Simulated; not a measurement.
## Ge: equation of state with PBE

The system is Ge.

```xyz
2
Lattice="0.0000 2.8289 2.8289 2.8289 0.0000 2.8289 2.8289 2.8289 0.0000" Properties=species:S:1:pos:R:3 pbc="T T T"
Ge    4.2434    4.2434    4.2434
Ge    2.8289    2.8289    2.8289
```

```json
{
 "Program": "unnamed code",
 "Task": "equation of state",
 "Functional": "PBE",
 "Potentials or basis": "built-in PAW polarizable",
 "Cutoff": "420 eV",
 "Density cutoff": "1680 eV",
 "k mesh": "8 × 8 × 8",
 "Occupations": "fermi-dirac, width 0.05 eV",
 "Spin": "no spin polarisation"
}
```

```yaml
Equilibrium_volume: "23.92 Å³/atom (rough: see the caveat)"
Bulk_modulus: 58 GPa (rough)
```

Energy against volume, from the lowest point:
| volume (Å³/atom) | energy (meV/atom) |
| --- | --- |
| 21.281 | 65.86 |
| 21.733 | 43.32 |
| 22.186 | 26.15 |
| 22.639 | 13.73 |
| 23.092 | 5.46 |
| 23.545 | 1.01 |
| 23.997 | 0.00 |

All runs of the series together: 6.3 s on 2 threads of Arm Neoverse V1, on a shared host.

Caveat: the minimum lies near or beyond the end of the volumes run.
